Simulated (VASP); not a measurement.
SiO2:

```
Si O
1.0
    -2.47729    2.47729    3.65567
     2.47729   -2.47729    3.65567
     2.47729    2.47729   -3.65567
Si O
2 4
Direct
  0.75000 0.25000 0.50000
  0.00000 0.00000 0.00000
  0.87500 0.02821 0.65321
  0.77821 0.12500 0.15321
  0.97179 0.62500 0.84679
  0.37500 0.22179 0.34679
```

The cell comes from a database or a generator and needn't be the stable form of this composition.

Base run:

```yaml
Program: VASP 6.6.1
Functional: TB-mBJ
Potentials_or_basis: VASP PAW PBE potentials, release 64 (Si, O)
Cutoff: 520 eV
k_mesh: 8 × 8 × 8
Occupations: gaussian, width 0.02 eV
Spin: no spin polarisation
```

Its results: band gap on the k mesh 9.16 eV, direct.

The run is repeated on the same cell with these changes: functional from TB-mBJ to r2SCAN. What comes out?

Band gap on the k mesh 6.54 eV, direct.

Wall-clock times with 6 atoms in the input: TB-mBJ band structure, 4.3 min; r2SCAN band structure, 6.2 min. They ran on 2 MPI ranks of Intel Xeon 6975P-C (Granite Rapids). Each time covers all that its run computed. The hosts were shared, so the times are rough.
